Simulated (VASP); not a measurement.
A run of VASP 6.6.1 is set up as follows.

File INCAR:

```
SYSTEM = MgZnO2
PREC = Accurate
ENCUT = 520
EDIFF = 1E-6
ISMEAR = 0
SIGMA = 0.05
LREAL = .False.
LASPH = .True.
NELM = 100
ALGO = Fast
ISIF = 2
LWAVE = .False.
LCHARG = .False.
GGA = PE
NBANDS = 21
```

KPOINTS

```
regular mesh
0
Gamma
  9 9 6
  0 0 0
```

POSCAR

```
MgZnO2
1.0
    3.3883437428      0.0000000000      0.0000000000
   -1.6941718714      2.9343917580      0.0000000000
    0.0000000000      0.0000000000      5.4695550000
Mg Zn O
1 1 2
Direct
    0.3333333333      0.6666666667      0.4967400000
    0.6666666667      0.3333333333      0.0031840000
    0.3333333333      0.6666666667      0.8827320000
    0.6666666667      0.3333333333      0.3893440000
```

Potentials or basis: VASP PAW PBE potentials, release 64 (Mg, Zn, O).

Run with:

```sh
$ cat potpaw_PBE.64/Mg/POTCAR potpaw_PBE.64/Zn/POTCAR potpaw_PBE.64/O/POTCAR > POTCAR
$ mpirun -np 1 vasp_std > vasp.out
```

(1) Estimate the band gap on the k mesh.

(2) What does it give for the largest force?

(3) What does it give for the pressure?

## Answers

(1) 1.44 eV, direct.

(2) 0.160 eV/Å.

(3) -9.9 GPa.

Caveat: an odd mesh through Γ misses points on the zone boundary, where band edges often lie.

The PBE single point behind this (4 atoms in its input) took 37 s of wall time on one MPI rank of Intel Xeon 6975P-C (Granite Rapids). The host was shared, so the time is rough.
